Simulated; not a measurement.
NiO2:

```
Ni O
1.0
     2.79878    0.00000    0.00000
    -1.39939    2.42382    0.00000
     0.00000    0.00000    4.61827
Ni O
1 2
Cartesian
  0.0000 0.0000 2.3091
  0.0000 1.6159 1.3576
  1.3994 0.8079 3.2607
```

The cell comes from a database or a generator and needn't be the stable form of this composition.

Base run:

| Item | Value |
| --- | --- |
| Program | unnamed code |
| Functional | PBEsol |
| Potentials or basis | built-in PAW |
| Cutoff | 420 eV |
| Density cutoff | 1680 eV |
| k mesh | 8 × 8 × 5 |
| Occupations | fermi-dirac, width 0.05 eV |
| Spin | collinear spin, ferromagnetic start |
| Starting moments | [1.0, 0.0, 0.0] μB |

Its results: band gap on the k mesh 0.95 eV, indirect (least direct gap 1.18 eV); pressure -4.6 GPa; net moment 0.00 μB per cell; largest force 0.475 eV/Å.

**Question.** After a change of settings the same cell gave: band gap on the k mesh 1.45 eV, indirect (least direct gap 1.63 eV); pressure -5.4 GPa; net moment 0.00 μB per cell; largest force 0.428 eV/Å. Which change was it?
A. functional from PBEsol to r2SCAN; cutoff from 420 eV to 500 eV; density cutoff from 1680 eV to 2000 eV
B. k mesh from 8 × 8 × 5 to 11 × 11 × 6
C. functional from PBEsol to LDA; k mesh from 8 × 8 × 5 to 11 × 11 × 6
D. functional from PBEsol to LDA

**Answer.** A.

r2SCAN gives the wider gap, since meta-GGAs in the generalised Kohn-Sham scheme recover part of the derivative discontinuity.

Caveats: the PAW data sets come from PBE, with cores solved anew for the run's functional, which leaves a small shift of forces and pressure; the magnetic or orbital state may not be the lowest (some runs).

Not every run made on this cell is shown here.

Timing: 11 timed runs behind this (inputs of 3 atoms) needed 5 s to 3.1 min of wall time each (median 15 s), on 1 to 2 threads of various AMD EPYC, Arm Neoverse and Intel Xeon processors, plus one NVIDIA H100 GPU for 2 of the runs. Among them: PBEsol single point, 5.9 s on one thread; PBEsol band structure (2 runs), 5 to 30 s each on 2 threads. This isn't a like-for-like benchmark. The hosts were shared, and the program was a development build.
